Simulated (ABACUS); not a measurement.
Runs of ABACUS 3.10.1 on SbAs. It takes space group R-3m (No. 166, trigonal). The conventional cell has a = 4.025 Å, b = 4.025 Å, c = 10.837 Å, α = 90.00°, β = 90.00°, γ = 120.00°. Sb (site symmetry -3m) is surrounded by 6 As at 2.94 Å. As (site symmetry -3m) is surrounded by 6 Sb at 2.94 Å. Measurements of this composition are mostly on another form, of space group No. 160.

```tsv
task	potentials or basis	cell	gap on the mesh (eV)	pressure (GPa)	V0 of scaled cells (Å³/atom)	B0 (GPa)
equation of state	PseudoDojo NC SR 0.4.1 PBE standard, TZDP LCAO (the cutoffs set its grid)	as given	-	-	24.98	(a)
single point	PseudoDojo NC SR 0.4.1 PBE standard, DZP LCAO (the cutoffs set its grid)	atoms moved at random, drawn with an rms of 0.05 Å	none	0.0	-	-
equation of state	PseudoDojo NC SR 0.4.1 PBE standard, DZP LCAO (the cutoffs set its grid)	as given	-	-	25.30	65
single point	PseudoDojo NC SR 0.4.1 PBE standard, DZP LCAO (the cutoffs set its grid)	as given	none	(b)	-	-
single point	PseudoDojo NC SR 0.4.1 PBE standard, TZDP LCAO (the cutoffs set its grid)	as given	none	-0.9	-	-
```

Alike in all rows: level PBE; no spin polarisation; k mesh 8 × 8 × 8; cutoff (eV) 1361; smearing fermi-dirac 0.05 eV.

Question: Fill in the values left out.

Answer: (a) 67; (b) -0.1.

Caveats: the atomic orbitals were generated for these runs and aren't a published set; the basis of atomic orbitals isn't converged, which shifts pressures, moduli and gaps; the cell was scaled at fixed shape and fractional positions, which overstates the stiffness of a crystal with free parameters, most of all of layers and chains (some runs).

A k mesh can miss the band edges, and the runs leave out spin-orbit coupling on As, Sb.

A gap of «none» marks a metal or a gap under the smearing width.

Wall time of the runs with 2 atoms in the input: PBE single point (3 runs), 5.4 to 9.6 s each; PBE equation of state (2 runs), 38 to 71 s each. They ran on 4 MPI ranks of Intel Xeon Platinum 8488C (Sapphire Rapids). Launch command: `OMP_NUM_THREADS=1 mpirun -np 4 abacus > log`. Each time covers all that its run computed. The hosts were shared, so the times are rough.
